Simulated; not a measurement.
Runs of the program on NiS. It takes space group P6_3/mmc (No. 194, hexagonal). The conventional cell has a = 3.425 Å, b = 3.425 Å, c = 5.340 Å, α = 90.00°, β = 90.00°, γ = 120.00°. Ni (site symmetry -3m) has 6 S at 2.39 Å and 2 Ni at 2.67 Å as nearest neighbours. Around S (site symmetry -6m2) lie 6 Ni at 2.39 Å.

```csv
level,gap on the mesh (eV),pressure (GPa),moment (μB),relaxed volume (Å³/atom)
PBE+D4,none,0.0,0.00,13.01
PBE+D3(BJ)-ATM,none,0.0,0.00,(a)
PBE+D3(BJ),none,0.0,0.00,12.95
PBE,none,0.0,0.00,13.39
```

Alike in all rows: task relaxation of cell and atoms; potentials or basis built-in PAW; spin collinear, ferromagnetic start; cell relaxed; k mesh 9 × 9 × 5; cutoff (eV) 420; smearing fermi-dirac 0.05 eV.

Q: Fill in the values left out.

A: (a) 13.02.

Caveats: the plane-wave basis is chosen anew once the cell has moved, so the energies of steps on either side of that aren't comparable; the starting moments weren't kept; pairwise dispersion overbinds metals, which lowers pressure and volume (some runs).

A gap of «none» marks a metal or a gap under the smearing width.

Time and hardware: 4 timed runs behind this (inputs of 4 atoms) took 21 to 27 s of wall time each, on 2 threads of Arm Neoverse V1. Of these: PBE cell relaxation, 21 s; PBE+D3(BJ) cell relaxation, 27 s. The times give a sense of scale, and aren't a controlled comparison. The hosts were shared, so the times are rough. The program was a development build.
